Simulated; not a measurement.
**Cl: relaxation of cell and atoms with PBE**

Cl:

```xyz
4
Lattice="3.1450 -2.2500 0.0000 3.1450 2.2500 0.0000 0.0000 0.0000 8.2100" Properties=species:S:1:pos:R:3 pbc="T T T"
Cl    3.1450    0.5850    3.2840
Cl    3.1450    1.6650    7.3890
Cl    3.1450   -0.5850    4.9260
Cl    3.1450   -1.6650    0.8210
```

```json
{
 "Program": "unnamed code",
 "Task": "relaxation of cell and atoms",
 "Functional": "PBE",
 "Potentials or basis": "built-in PAW",
 "Cutoff": "420 eV (not typed: the program's choice for these potentials)",
 "k mesh": "7 × 7 × 4",
 "Occupations": "fermi-dirac, width 0.05 eV",
 "Spin": "no spin polarisation",
 "Target pressure": "10 GPa",
 "Target pressure (GPa)": "10"
}
```

The relaxed volume is 19.47 Å³/atom and the relaxed cell is a = 3.346 Å, b = 3.346 Å, c = 7.626 Å, α = 90.00°, β = 90.00°, γ = 65.74°. The space group after relaxing (to 0.05 Å) is Cmce (No. 64) and the energy change on relaxing (the enthalpy is what falls) is +200.9 meV/atom. The ionic steps are 9, the pressure after relaxing is 10.0 GPa and the band gap on the k mesh is 1.96 eV, indirect (least direct gap 2.09 eV).

Step by step:
| step | energy change (eV) | largest force (eV/Å) | volume (Å³) |
| --- | --- | --- | --- |
| 1 | 0.0000 | 0.0976 | 116.19 |
| 2 | 0.1225 | 0.3807 | 100.24 |
| 3 | 0.4269 | 0.4291 | 86.62 |
| 4 | 0.8591 | 0.1829 | 77.32 |
| 5 | 0.8198 | 0.1180 | 77.68 |
| 6 | 0.7980 | 0.0289 | 77.95 |
| 7 | 0.8045 | 0.0028 | 77.84 |
| 8 | 0.8030 | 0.0014 | 77.87 |
| 9 | 0.8034 | 0.0012 | 77.87 |

Final structure:
```
Cl
1.0
     2.81071   -1.81628    0.00000
     2.81071    1.81628    0.00000
     0.00000    0.00000    7.62642
Cl
4
Direct
  0.35439 0.64561 0.38550
  0.14561 0.85439 0.88550
  0.64561 0.35439 0.61450
  0.85439 0.14561 0.11450
```

Levels at points of the mesh, in eV from the valence-band top:
| k point | band 10 | band 11 | band 12 | band 13 | band 14 | band 15 | band 16 | band 17 | band 18 |
| --- | --- | --- | --- | --- | --- | --- | --- | --- | --- |
| (0.00, 0.00, 0.00) | -1.69 | -1.51 | -0.85 | -0.13 | 0.00 | 2.09 | 3.11 | 7.34 | 7.42 |
| (0.00, 0.00, -0.50) | -1.79 | -1.45 | -1.45 | -0.06 | -0.06 | 2.45 | 2.45 | 8.05 | 8.05 |

Wall time 10 s on 2 threads of AMD EPYC 9R45 96-Core Processor (Zen 5) (shared host), peak memory 0.48 GiB.

Caveat: the volume moved by over 15 %; odd divisions of the mesh miss points on the zone boundary, where band edges often lie, so the gap on the mesh can be too wide; the plane-wave basis is chosen anew once the cell has moved, so the energies of steps on either side of that aren't comparable. Expect the measured gap to be larger: semilocal functionals such as PBE lack the derivative discontinuity.
